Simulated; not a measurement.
**Random displacements in AlInSb2**

The calculation used DFT LDA, scalar-relativistic, plane waves, PAW. Cutoff 420 eV, Γ-centred 4×4×2 k-points, Gaussian smearing of 0.03 eV. The mesh is coarse. Spin–orbit coupling is left out, which matters for the heavy elements here. No spin polarisation. Energies are free energies at this smearing, counted from the undisturbed cell; pressure is positive in compression.

Reference structure (as given, not relaxed at this level, and it needn't be the usual structure):

```xyz
4
Lattice="4.5062 0.0000 0.0000 0.0000 4.5062 0.0000 0.0000 0.0000 6.3488" Properties=species:S:1:pos:R:3 pbc="T T T"
Al    0.0000    0.0000    0.0000
In    2.2531    2.2531    3.1744
Sb    0.0000    2.2531    1.4816
Sb    2.2531    0.0000    4.8672
```

The atoms are displaced (Å, in the unstrained cell):

```csv
atom,ux,uy,uz
Al1,0.000,-0.019,-0.033
In2,-0.041,-0.017,0.003
Sb3,0.001,0.013,0.032
Sb4,0.040,0.023,-0.002
```

Strain (Voigt, engineering shear): (-0.0130, -0.0099, 0.0112, 0.0152, -0.0202, 0.0470).

Q: What are the energy change, the stress and the forces?

A: ΔE = 18.9 meV/atom; stress (xx, yy, zz, yz, xz, xy; compression positive) (-0.15, -1.54, -2.15, -1.25, 1.77, -0.85) GPa; gap on the mesh 0.16 eV.
```
atom Fx (eV/Å) Fy Fz
 Al1       0.45   0.28   0.42
 In2       0.45   0.37   0.07
 Sb3      -0.44  -0.26  -0.37
 Sb4      -0.47  -0.39  -0.12
```

Cost: 1 run of about 0.11 core-minutes, on Arm Neoverse V1 (shared hosts).